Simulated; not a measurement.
**Field gradients at the nuclei of RbBiS$_{2}$**

```xyz
4
Lattice="2.0777 1.1996 7.7139 -2.0777 1.1996 7.7139 0.0000 -2.3992 7.7139" Properties=species:S:1:pos:R:3 pbc="T T T"
Rb    0.0000    0.0000   11.5708
Bi    0.0000    0.0000    0.0000
S     0.0000    0.0000   16.9824
S     0.0000    0.0000    6.1591
```

Atoms are numbered in the order listed.

The cell is the one relaxed in the Materials Project (mp-30041), not relaxed further here; entries there can be hypothetical.

Methods: DFT, PBEsol, all-electron PAW with datasets made for the crystal, scalar-relativistic; DFT, PBEsol, PAW with the program's default frozen-core files, scalar-relativistic.

For the crystal-made all-electron datasets (AE datasets): a Γ-centred 8×8×8 k mesh, Fermi–Dirac smearing of 0.03 eV, cutoff 240 eV (chosen by the program for this cell), no spin polarisation. PAW takes a cutoff of 420 eV at this cell (files made with PBE, cores remade for this functional). The runs share mesh, smearing and spin set-up.

Spin–orbit coupling is left out, which moves gradients at and beside heavy atoms by some per cent and at worst by a factor of two.

Vzz is the principal value of largest size of the traceless field-gradient tensor, in 10²¹ V/m², and η = (Vxx − Vyy)/Vzz with |Vzz| ≥ |Vyy| ≥ |Vxx|.

```tsv
site	site symmetry	Vzz (η), AE datasets	Vzz (η), PAW
Rb1	-3m	-5.25 (η = 0.00)	-5.32 (η = 0.00)
Bi2	-3m	2.38 (η = 0.00)	2.24 (η = 0.00)
S3	3m	-1.39 (η = 0.00)	-1.40 (η = 0.00)
```

The Cartesian tensor at Rb1 from AE datasets, in 10²¹ V/m²:

```
 2.63  0.00  0.00
 0.00  2.63  0.00
 0.00  0.00 -5.25
```

Of two timed runs behind this (inputs of 4 atoms), the shorter needed 20 s of wall time and the longer 23 s, on one thread of Intel Xeon 6975P-C (Granite Rapids). Launch command: `dft run input.yaml --threads 1 --pin off --max-ram 4096MiB --backend cpu --events-out ev --progress --plain --runs-dir out`. The hosts were shared, so the times are rough. The program was a development build.
